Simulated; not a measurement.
Input and command of a calculation (plane waves; scalar-relativistic PAW potentials unless the input names others):

```yaml
crystal:
  lattice:
    - [3.08326841, 0.0, 0.0]
    - [0.0, 3.08326841, 0.0]
    - [0.0, 0.0, 21.3545]
  atoms:
    - { symbol: P, position: [0.0, 0.5, 0.3184340537] }
    - { symbol: Ga, position: [0.5, 0.5, 0.3694818422] }
    - { symbol: P, position: [0.5, 0.0, 0.4205296308] }
    - { symbol: Ga, position: [3.61878e-05, -0.0009176465, 0.4694741864] }
    - { symbol: P, position: [-0.0050923293, 0.4984399228, 0.5233572409] }
    - { symbol: Ga, position: [0.4923596664, 0.5106103327, 0.5700823382] }
    - { symbol: O, position: [0.5039709296, 0.9955787154, 0.6032227317], spin: 1.0 }
    - { symbol: H, position: [0.7231469259, 0.9977228201, 0.6209440128] }
basis:
  ecutwfc: 500
kpoints:
  mp_grid: { grid: [7, 7, 1] }
hamiltonian:
  xc: r2scan
scf:
  occupations: { method: gaussian, width: 0.05 }
  max_iter: 75
output:
  forces: true
  eigenvalues: true
magnetization:
  spin_polarized: true
efield:
  axis: 3
  dipole_correction: true
  ramp_width: 0.04
```

```bash
dft run input.yaml --threads 4 --pin off --max-ram 10240MiB --backend cpu --events-out ev --progress --plain --runs-dir out
```

Abridged log:
```
Pseudopotentials: kind: paw
Pseudopotential: P, paw, valence charge 5, recommended cutoff 500 eV (meta_gga)
Pseudopotential: Ga, paw, valence charge 13, recommended cutoff 500 eV (meta_gga)
Pseudopotential: O, paw, valence charge 6, recommended cutoff 500 eV (meta_gga)
Pseudopotential: H, paw, valence charge 1, recommended cutoff 500 eV (meta_gga)
Functional definition: r2SCAN
Crystal: 8 atoms, lattice volume = 203.007 Å³
Basis set: ecut = 500 eV, 5157 PW (Γ), exchange–correlation on 96×96×640 points (64 copies of the dense FFT grid, shifted against one another)
Bands: 39, of which v1, the nominal top of the filled ones, is band 31 counted from 1 (30 counted from 0)
Symmetry: 1 space group operations
k-points: 25 of 49 (time reversal used)
Initial density: superposition of atomic densities (neutral atoms: chi_scale 0, normalization atom)
Starting moments: Σ|m| = 1 μB on 1 of 8 sites
Initial wavefunctions: pseudopotential atomic-orbital guess
Functional: x = r2scan, c = r2scan; τ floored in thin density (d = 2e-4 eV/Å³)
SCF iter   1: F=—  HF=-14213.025148 eV  |F-HF|=—  |Δ(HF+E_count)|=         —  Δρ=5.41e-2 (↑3.22e-2 ↓5.41e-2) dr2=1.61e1  dr2_τ=3.63e-1  dr2_m=6.82e-1  M=0.007 μB ∫|m|=0.193 μB  β_m=0.30  ethr=3.10e-3  p= 0.000 e·Å  D=-1.92e-6 V/Å  ΔV_dip=0.00 eV  dr2_dipole=2.01e0  V_vac-E_F(+/−)=7.55/7.55 eV  ⟨swp⟩=12.9  Hψ=14029  notcnv=0  defer=9
efield: sawtooth ramp at fractional position 0.9497 (placed from the atoms, in the widest stretch of the axis that holds none; the zero of the levels goes with the place), width 0.0400; the density the first Hamiltonian is built on has a dipole p =  0.000 e·Å; the dipole correction subtracts the counter field D = -1.92e-6 V/Å, which shifts the + side's vacuum level by +0.00 eV against the − side's; the planar-averaged density in the ramp window peaks in size at 3.6e-6 e/Å³
spin=Collinear: Resta preconditioning applied to the charge; magnetization (m = ρ↑ − ρ↓) channel mixes plain (no charge-response kernel on spin).
SCF iter   2: F=—  HF=-14210.417953 eV  |F-HF|=—  |Δ(HF+E_count)|=    2.61e0  Δρ=3.38e-2 (↑2.01e-2 ↓3.38e-2) dr2=1.16e1  dr2_τ=4.46e-2  dr2_m=3.59e-1  M=0.030 μB ∫|m|=0.143 μB  β_m=0.30  ethr=3.10e-3  p=0.301 e·Å  D=2.68e-1 V/Å  ΔV_dip=-5.73 eV  dr2_dipole=3.01e0  V_vac-E_F(+/−)=2.27/8.00 eV  ⟨swp⟩=4.7  Hψ=5077  notcnv=0  defer=140  κ⁻¹=1.0e0(r=1)
SCF iter   3: F=—  HF=-14210.245953 eV  |F-HF|=—  |Δ(HF+E_count)|=   1.72e-1  Δρ=2.42e-2 (↑1.81e-2 ↓2.42e-2) dr2=5.51e0  dr2_τ=2.06e-2  dr2_m=1.94e-1  M=0.010 μB ∫|m|=0.123 μB  β_m=0.30  ethr=3.10e-3  p=0.103 e·Å  D=9.19e-2 V/Å  ΔV_dip=-1.96 eV  dr2_dipole=1.82e0  V_vac-E_F(+/−)=4.40/6.36 eV  ⟨swp⟩=3.7  Hψ=3379  notcnv=0  defer=160  κ⁻¹=4.1e-2(r=2)
SCF iter   4: F=—  HF=-14209.456338 eV  |F-HF|=—  |Δ(HF+E_count)|=   7.90e-1  Δρ=1.21e-2 (↑1.21e-2 ↓9.90e-3) dr2=3.48e-1  dr2_τ=8.69e-3  dr2_m=1.02e-1  M=0.073 μB ∫|m|=0.120 μB  β_m=0.30  ethr=3.10e-3  p=0.266 e·Å  D=2.38e-1 V/Å  ΔV_dip=-5.07 eV  dr2_dipole=1.36e-2  V_vac-E_F(+/−)=1.22/6.29 eV  ⟨swp⟩=5.1  Hψ=4722  notcnv=0  defer=160  κ⁻¹=2.5e-3(r=3)
SCF iter   5: F=—  HF=-14209.558164 eV  |F-HF|=—  |Δ(HF+E_count)|=   1.02e-1  Δρ=7.53e-3 (↑7.53e-3 ↓6.74e-3) dr2=1.53e-1  dr2_τ=2.04e-3  dr2_m=5.85e-2  M=0.058 μB ∫|m|=0.099 μB  β_m=0.30  ethr=5.70e-4  p=0.240 e·Å  D=2.14e-1 V/Å  ΔV_dip=-4.56 eV  dr2_dipole=1.86e-2  V_vac-E_F(+/−)=1.64/6.20 eV  ⟨swp⟩=4.9  Hψ=3592  notcnv=0  defer=160  κ⁻¹=1.4e-3(r=4)
SCF iter   6: F=—  HF=-14209.589201 eV  |F-HF|=—  |Δ(HF+E_count)|=   3.10e-2  Δρ=5.07e-3 (↑5.07e-3 ↓4.24e-3) dr2=1.40e-1  dr2_τ=8.27e-4  dr2_m=3.29e-2  M=0.054 μB ∫|m|=0.088 μB  β_m=0.30  ethr=2.51e-4  p=0.252 e·Å  D=2.25e-1 V/Å  ΔV_dip=-4.79 eV  dr2_dipole=9.12e-2  V_vac-E_F(+/−)=1.40/6.20 eV  ⟨swp⟩=5.4  Hψ=3550  notcnv=0  defer=160  κ⁻¹=3.3e-4(r=5)
SCF iter   7: F=—  HF=-14209.597399 eV  |F-HF|=—  |Δ(HF+E_count)|=   8.20e-3  Δρ=3.48e-3 (↑3.48e-3 ↓3.05e-3) dr2=1.57e-2  dr2_τ=3.72e-4  dr2_m=1.80e-2  M=0.073 μB ∫|m|=0.096 μB  β_m=0.30  ethr=2.29e-4  p=0.216 e·Å  D=1.92e-1 V/Å  ΔV_dip=-4.10 eV  dr2_dipole=5.68e-3  V_vac-E_F(+/−)=1.90/6.00 eV  ⟨swp⟩=4.7  Hψ=2661  notcnv=0  defer=160  κ⁻¹=1.1e-4(r=6)
SCF iter   8: F=—  HF=-14209.603469 eV  |F-HF|=—  |Δ(HF+E_count)|=   6.07e-3  Δρ=2.45e-3 (↑2.36e-3 ↓2.45e-3) dr2=3.01e-3  dr2_τ=1.85e-4  dr2_m=1.03e-2  M=0.085 μB ∫|m|=0.102 μB  β_m=0.85  ethr=2.58e-5  p=0.217 e·Å  D=1.94e-1 V/Å  ΔV_dip=-4.14 eV  dr2_dipole=1.23e-3  V_vac-E_F(+/−)=1.92/6.05 eV  ⟨swp⟩=3.1  Hψ=3380  notcnv=0  defer=159
Mixer restart at iter 8: flushing history
spin-set hold released at iteration 8 (site moments contracting): the magnetisation degrees of freedom join the quasi-Newton model from the next iteration; the mixer history was flushed
   ...
SCF iter  12: F=—  HF=-14209.611272 eV  |F-HF|=—  |Δ(HF+E_count)|=   1.04e-3  Δρ=1.10e-4 (↑1.04e-4 ↓1.10e-4) dr2=6.95e-5  dr2_τ=9.13e-7  dr2_m=8.68e-7  M=0.115 μB ∫|m|=0.120 μB  β_m=1.20  ethr=6.91e-7  p=0.210 e·Å  D=1.88e-1 V/Å  ΔV_dip=-4.00 eV  dr2_dipole=4.79e-6  V_vac-E_F(+/−)=2.03/6.04 eV  ⟨swp⟩=3.1  Hψ=3852  notcnv=0  defer=159  κ⁻¹=4.5e-4(r=4)
SCF iter  13: F=—  HF=-14209.611626 eV  |F-HF|=—  |Δ(HF+E_count)|=   3.54e-4  Δρ=3.73e-5 (↑3.73e-5 ↓3.68e-5) dr2=2.16e-5  dr2_τ=1.25e-7  dr2_m=4.88e-7  M=0.115 μB ∫|m|=0.121 μB  β_m=1.20  ethr=1.14e-7  p=0.209 e·Å  D=1.86e-1 V/Å  ΔV_dip=-3.98 eV  dr2_dipole=7.88e-6  V_vac-E_F(+/−)=2.06/6.04 eV  ⟨swp⟩=3.0  Hψ=3820  notcnv=0  defer=159  κ⁻¹=8.9e-5(r=5)
SCF iter  14: F=—  HF=-14209.611649 eV  |F-HF|=—  |Δ(HF+E_count)|=   2.29e-5  Δρ=1.99e-5 (↑1.99e-5 ↓1.91e-5) dr2=3.00e-6  dr2_τ=2.81e-8  dr2_m=5.44e-8  M=0.114 μB ∫|m|=0.120 μB  β_m=1.20  ethr=3.54e-8  p=0.209 e·Å  D=1.86e-1 V/Å  ΔV_dip=-3.98 eV  dr2_dipole=3.97e-7  V_vac-E_F(+/−)=2.05/6.04 eV  ⟨swp⟩=2.1  Hψ=3286  notcnv=0  defer=159  κ⁻¹=9.5e-6(r=6)
SCF iter  15: F=—  HF=-14209.611649 eV  |F-HF|=—  |Δ(HF+E_count)|=   2.15e-7  Δρ=9.61e-6 (↑9.61e-6 ↓9.60e-6) dr2=2.46e-6  dr2_τ=4.59e-9  dr2_m=2.12e-8  M=0.114 μB ∫|m|=0.119 μB  β_m=1.20  ethr=4.92e-9  p=0.209 e·Å  D=1.87e-1 V/Å  ΔV_dip=-3.98 eV  dr2_dipole=1.24e-6  V_vac-E_F(+/−)=2.05/6.03 eV  ⟨swp⟩=2.4  Hψ=3362  notcnv=0  defer=159  κ⁻¹=2.7e-6(r=7)
SCF iter  16: F=—  HF=-14209.611649 eV  |F-HF|=—  |Δ(HF+E_count)|=   1.59e-7  Δρ=5.64e-6 (↑5.64e-6 ↓4.80e-6) dr2=5.18e-7  dr2_τ=9.45e-10  dr2_m=5.16e-9  M=0.114 μB ∫|m|=0.119 μB  β_m=1.20  ethr=4.03e-9  p=0.209 e·Å  D=1.87e-1 V/Å  ΔV_dip=-3.98 eV  dr2_dipole=2.32e-7  V_vac-E_F(+/−)=2.05/6.03 eV  ⟨swp⟩=1.5  Hψ=1893  notcnv=0  defer=159  κ⁻¹=3.9e-7(r=8)
SCF iter  17: F=—  HF=-14209.611649 eV  |F-HF|=—  |Δ(HF+E_count)|=   8.79e-8  Δρ=2.36e-6 (↑1.86e-6 ↓2.36e-6) dr2=2.60e-8  dr2_τ=2.77e-10  dr2_m=2.25e-9  M=0.114 μB ∫|m|=0.120 μB  β_m=1.20  ethr=1.64e-10  p=0.209 e·Å  D=1.87e-1 V/Å  ΔV_dip=-3.98 eV  dr2_dipole=2.06e-9  V_vac-E_F(+/−)=2.05/6.03 eV  ⟨swp⟩=18.7  Hψ=15972  notcnv=0  κ⁻¹=2.3e-7(r=8)
SCF iter  18: F=—  HF=-14209.611649 eV  |F-HF|=—  |Δ(HF+E_count)|=   5.83e-8  Δρ=8.29e-7 (↑8.29e-7 ↓6.82e-7) dr2=4.76e-9  dr2_τ=3.57e-11  dr2_m=2.33e-10  M=0.114 μB ∫|m|=0.120 μB  β_m=1.20  ethr=4.27e-11  p=0.209 e·Å  D=1.87e-1 V/Å  ΔV_dip=-3.98 eV  dr2_dipole=6.57e-10  V_vac-E_F(+/−)=2.05/6.03 eV  ⟨swp⟩=5.9  Hψ=7363  notcnv=0  κ⁻¹=1.5e-6(r=8)
SCF iter  19: F=-14209.611649 eV  HF=-14209.611649 eV  |F-HF|=1.80e-10  |Δ(HF+E_count)|=   8.76e-9  Δρ=4.14e-7 (↑4.14e-7 ↓3.83e-7) dr2=1.37e-9  dr2_τ=9.13e-12  dr2_m=1.28e-11  M=0.114 μB ∫|m|=0.120 μB  ethr=7.80e-12  p=0.209 e·Å  D=1.87e-1 V/Å  ΔV_dip=-3.98 eV  dr2_dipole=8.22e-12  V_vac-E_F(+/−)=2.05/6.03 eV  ⟨swp⟩=4.5  Hψ=5862  notcnv=0
SCF 1 converged in 19 iterations: F = -14209.611649 eV  dr2 = 1.37e-9
this state was not tested for a lower state beside it, because the mixer in use, unlike msr1, does not test its closes by its own steps (another_mixer; see scf.mixing.algorithm and scf.lower_state_search)
SCF converged after 19 iterations
Magnetization: 0.1141 μB (30.5570 up, 30.4430 down)
Absolute magnetization: 0.1196 μB (∫|ρ↑−ρ↓|, with the PAW one-centre terms)
Spin contamination: 0.0072 ħ² per cell (⟨S²⟩ above its minimum at these occupations)
Per-site moments (μB) at R_I (Å): [(0.00474936, 0.77884479), (0.00061984, 0.77884479), (0.00201589, 0.76826005), (0.00139209, 0.76826005), (0.00260549, 0.75493925), (0.00116552, 0.68255991), (0.00297822, 0.31950215), (0.00022893, 0.31950215)]
Free energy (F): -14209.611649 eV
Harris-Foulkes:  -14209.611649 eV  (|F-HF|=1.80e-10)
Internal energy: -14209.610009 eV  (E = F + TS)
E sigma→0 (E₀):  -14209.610829 eV
Entropy (-TS):   -0.001640 eV (-0.205 meV/atom)
Fermi energy:    3.717343 eV
Dipole field:    D = 0.186546 V/Å  (p = 0.209284 e·Å, saw-weighted, corrected)
Work function:   Φ+ = 2.0494 eV   Φ− = 6.0331 eV
Levels:          The Fermi level and band energies are counted from a zero that moves with the ramp; work functions are not
--- Forces (eV/Å), atoms counted from 1 ---
  atom   1  P     -0.00768206    -0.00210025   -12.30217303
  atom   2  Ga     0.02089259    -0.00183324    -1.31639878
  atom   3  P     -0.04172531     0.01378175    -1.08029076
  atom   4  Ga     0.09168140    -0.07094781     2.36594829
  atom   5  P     -0.48993545    -0.42412822    -3.01909754
  atom   6  Ga    -0.58110307    -1.95327798     6.51099866
  atom   7  O    -15.56650204     2.13500143    -1.33600023
  atom   8  H     16.57433308     0.30350649    10.17701246
```

The run was meant for a cell not far from equilibrium. Find the fault.

The fault is a lattice far too small (lattice vectors times 0.800). Setting it back cures it. The run converged all the same, with an energy at zero smearing 2.9 eV/atom above the reference's, largest force 19.452 eV/Å, no gap on the mesh, so convergence alone doesn't show that an input is right. A reference run of the cell with lattice vectors 3.8541 0.0000 0.0000; 0.0000 3.8541 0.0000; 0.0000 0.0000 26.6931 Å and the atoms in their places converged, and the end of its own relaxation has largest force 0.716 eV/Å (on an atom or along a direction that it held fixed), no gap on the mesh.

It took 79 s on 4 threads of Arm Neoverse N1, on a shared host, peak memory 1 GiB.